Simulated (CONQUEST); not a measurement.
MnBr2:

```
Br Mn
1.0
     3.82000    0.00000    0.00000
     0.00000    6.19000    0.00000
     0.00000    0.00000    6.61643
Br Mn
4 2
Cartesian
  0.0000 4.6425 2.2055
  1.9100 4.6425 5.5137
  0.0000 1.5475 4.4110
  1.9100 1.5475 1.1027
  0.0000 0.0000 0.0000
  1.9100 0.0000 3.3082
```

- Program: CONQUEST 1.3
- Task: single point
- Functional: PBEsol
- Potentials or basis: PseudoDojo NC PBEsol, DZP, grid cutoff 150 Ha
- k mesh: 7 × 5 × 4
- Occupations: fermi-dirac, width 0.05 eV
- Spin: collinear spin, ferromagnetic start
- Starting moments: [0.0, 0.0, 0.0, 0.0, 4.0, 4.0] μB

On this cell: pressure -0.9 GPa; largest force 0.202 eV/Å; net moment 10.00 μB per cell; site moments Br +0.12; Mn +4.76 μB; band gap on the k mesh 1.41 eV.

The same run follows on a disturbed copy (atoms moved at random, drawn with an rms of 0.05 Å):

```
Br Mn
1.0
     3.82000    0.00000    0.00000
     0.00000    6.19000    0.00000
     0.00000    0.00000    6.61643
Br Mn
4 2
Cartesian
  0.0232 4.6647 2.2099
  1.9332 4.6647 5.5181
  0.0314 1.5067 4.4604
  1.9414 1.5067 1.1522
  1.8819 6.1863 3.3066
  3.7919 6.1863 6.6149
```

What changes?

The energy moves by -0.0 meV/atom; pressure -0.2 GPa; largest force 0.170 eV/Å; net moment 10.00 μB per cell; site moments Br +0.12; Mn +4.75 μB; band gap on the k mesh 1.36 eV.

Forces in eV/Å, atoms in the order of the input:
```
Br  -0.065  0.015  0.006
Br  -0.065  0.015  0.006
Br  -0.072  0.037 -0.092
Br  -0.072  0.037 -0.092
Mn   0.137 -0.051  0.086
Mn   0.137 -0.051  0.086
```

Stress tensor (GPa, compression positive):
```
-0.33 -0.02  0.00
-0.02  0.08 -0.25
 0.00 -0.25 -0.21
```

Caveats: the box holds several primitive cells, so bands are folded and the points are those of the box's own zone; moments can come out somewhat high in this basis; an odd mesh through Γ misses points on the zone boundary, where band edges often lie; the cell's inner coordinates are idealised or old, which leaves forces on the atoms; the basis of atomic orbitals isn't converged, which shifts pressures, moduli and gaps; this functional lacks dispersion, which binds the layers, so the pressure and a relaxed spacing across them are unreliable (some runs).

Of two timed runs behind this (PBEsol single point), the shorter took 3.6 min of wall time and the longer 4 min, on one thread of AMD EPYC 7571. Launch command: `OMP_NUM_THREADS=1 Conquest`. The hosts were shared, so the times are rough.
